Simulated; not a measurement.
## NaIn: stiffness from a series of strains

```
CELL_PARAMETERS angstrom
0.00000 3.66600 3.66600
3.66600 0.00000 3.66600
3.66600 3.66600 0.00000
ATOMIC_POSITIONS crystal
Na 0.00000 0.00000 0.00000
Na 0.25000 0.25000 0.25000
In 0.50000 0.50000 0.50000
In 0.75000 0.75000 0.75000
```

Atom numbers follow the list: Na1, Na2, In3, In4.

The cell is COD entry 1538895, as deposited and not checked against the literature; nothing was relaxed.

No spin–orbit coupling, which matters for the heavy atoms here.

All numbers below come from DFT, PBEsol, all-electron LAPW, scalar-relativistic.

Numerical set-up: a Γ-centred 9×9×9 k mesh, Fermi–Dirac smearing of 0.08 eV, basis error target 1 meV/atom, no spin polarisation.

The strain is applied along the Cartesian axes of the cell as listed (the other components stay zero). Fractional coordinates are held (clamped ions).

σ is the change of stress from the unstrained cell, whose pressure is -0.18 GPa (positive in compression); in σ tension is positive, so slopes are stress–strain coefficients at that pressure. In a metal the k mesh adds noise.

Only quantities that a quadratic follows smoothly over the whole series are listed; rougher ones are left out.

| εzz | σzz (GPa) | σxx (GPa) |
| --- | --- | --- |
| -0.0200 | -0.72 | -0.45 |
| 0.0000 | 0.00 | 0.00 |
| 0.0100 | 0.32 | 0.21 |
| 0.0200 | 0.62 | 0.40 |

**Question.** Fit the series and read off the stiffness at zero strain.

**Answer.** Least-squares fits y = p0 + p1 x + p2 x² to the rows give σzz (GPa): p1 = 33.5, p2 = -120; σxx (GPa): p1 = 21.3, p2 = -66. So C11 = 33 GPa and C12 = 21 GPa, which gives B = (C11 + 2 C12)/3 = 25 GPa.

**Question.** One run, at εzz = -0.0100, is withheld. Predict its row.

**Answer.** The fits give -0.35, -0.22; the run gave -0.35, -0.22.

Cost: 5 timed runs behind this (inputs of 4 atoms) took 60 to 70 s of wall time each (median 61 s), on one thread of Arm Neoverse V1. Launch command: `dft run input.yaml --threads 1 --pin off --max-ram 4096MiB --backend cpu --events-out ev --progress --plain --runs-dir out`. The hosts were shared, and the program was a development build.
